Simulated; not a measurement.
## La3S4, a database entry at a rescaled volume

```yaml
crystal:
  lattice:
    - [-4.31457, 4.31457, 4.31457]
    - [4.31457, -4.31457, 4.31457]
    - [4.31457, 4.31457, -4.31457]
  atoms:
    - { symbol: La, position: [0.25000, 0.62500, 0.37500] }
    - { symbol: La, position: [0.37500, 0.25000, 0.62500] }
    - { symbol: La, position: [0.75000, 0.87500, 0.12500] }
    - { symbol: La, position: [0.12500, 0.75000, 0.87500] }
    - { symbol: La, position: [0.62500, 0.37500, 0.25000] }
    - { symbol: La, position: [0.87500, 0.12500, 0.75000] }
    - { symbol: S, position: [0.15000, 0.15000, 0.15000] }
    - { symbol: S, position: [0.85000, 0.50000, 0.00000] }
    - { symbol: S, position: [0.50000, 0.00000, 0.35000] }
    - { symbol: S, position: [0.00000, 0.85000, 0.50000] }
    - { symbol: S, position: [0.35000, 0.50000, 0.00000] }
    - { symbol: S, position: [0.65000, 0.65000, 0.65000] }
    - { symbol: S, position: [0.00000, 0.35000, 0.50000] }
    - { symbol: S, position: [0.50000, 0.00000, 0.85000] }
```

Single point with PBE, no spin polarisation. Cutoff 420 eV, PAW datasets, 6×6×6 Γ-centred k mesh, fermi-dirac filling (width 0.1 eV).

**Formation energy.** -2.17 eV an atom against the elements' usual phases (free molecules for gases, crystals otherwise, with no correction for O₂ or N₂), so it is bound against them; other compounds may still compete. Relaxing would lower it.
**Charges.** Bader charges in e: La +1.69, S -1.27. In the mean La gives up most and S takes most.
**Forces.** The largest is on S11 (and as large on other atoms): 0.10 eV/Å, components (0.06, -0.06, -0.06). It makes 127° with the line to a nearest neighbour, La2 at 2.91 Å.
**Stress.** The pressure is 3.6 GPa (compression positive), so with the atoms held at these fractions the cell would first expand.
**Electronic structure.** It is a metal, with about 9.2 states/eV a cell as the mean within 0.25 eV of the Fermi level, mostly La d (63 %) and La f (23 %).

Origin: a database entry at a rescaled volume. Caveats: many states at the Fermi level without spin polarisation, so a magnetic state may lie lower; f levels without a U or exact exchange are poorly placed.

Timing: the run behind this (14 atoms in its input) took 3.9 min on one thread (processor not recorded). The command was `dft run input.yaml --threads 1 --pin off --max-ram 2560MiB --backend cpu --events-out ev --progress --plain --runs-dir out`. The program was a development build.
